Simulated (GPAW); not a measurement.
MnCuO2 (Crednerite):

```
Cu Mn O
1.0
     2.76500   -1.44200    0.00000
     2.76500    1.44200    0.00000
    -1.48671    0.00000    5.70755
Cu Mn O
1 1 2
Direct
  0.50000 0.50000 0.50000
  0.00000 0.00000 0.00000
  0.58400 0.58400 0.85700
  0.41600 0.41600 0.14300
```

Base run:

* Program: GPAW 26.7.0
* Functional: PBEsol
* Potentials or basis: PAW data sets generated in the run's folder for this functional
* Cutoff: 600 eV
* Basis: pw
* k mesh: 7 × 7 × 4
* Occupations: fermi-dirac, width 0.05 eV
* Spin: collinear spin, ferromagnetic start
* Starting moments: [1.6, 5.0, 0.0, 0.0] μB

Its results: band gap on the k mesh none (metal or under the smearing width); pressure 12.2 GPa; net moment 3.71 μB per cell; site moments Cu +0.04; Mn +3.29; O +0.06 μB; largest force 6.046 eV/Å.

**Question.** The run is repeated on the same cell with these changes: functional from PBEsol to LDA; potentials or basis from PAW data sets generated in the run's folder for this functional to the program's PAW data sets (release 1.2.1) made for this functional. What comes out?

**Answer.** Band gap on the k mesh none (metal or under the smearing width); pressure 2.5 GPa; net moment 3.51 μB per cell; site moments Cu +0.04; Mn +3.11; O +0.06 μB; largest force 5.472 eV/Å.

Caveats: with these Cu and Au data sets, volumes or pressures lay over 1.5 % or 2 GPa off other programs in two to four cells of ten; the cutoff is short for stress and forces, so pressures can be off by a GPa or more; the cell's inner coordinates are idealised or old, which leaves forces on the atoms; semilocal functionals often make such compounds metallic where correlation or magnetic order opens a gap, which also shifts bond lengths; only a ferromagnetic start was run, and an antiferromagnetic order may lie lower in energy.

Not every run made on this cell is shown here.

Wall-clock times with 4 atoms in the input: LDA single point, 2.4 min on one thread of Arm Neoverse V2; PBEsol single point, 3.3 min on one thread of Arm Neoverse V1. The times give a sense of scale, and aren't a controlled comparison. The hosts were shared with other jobs.
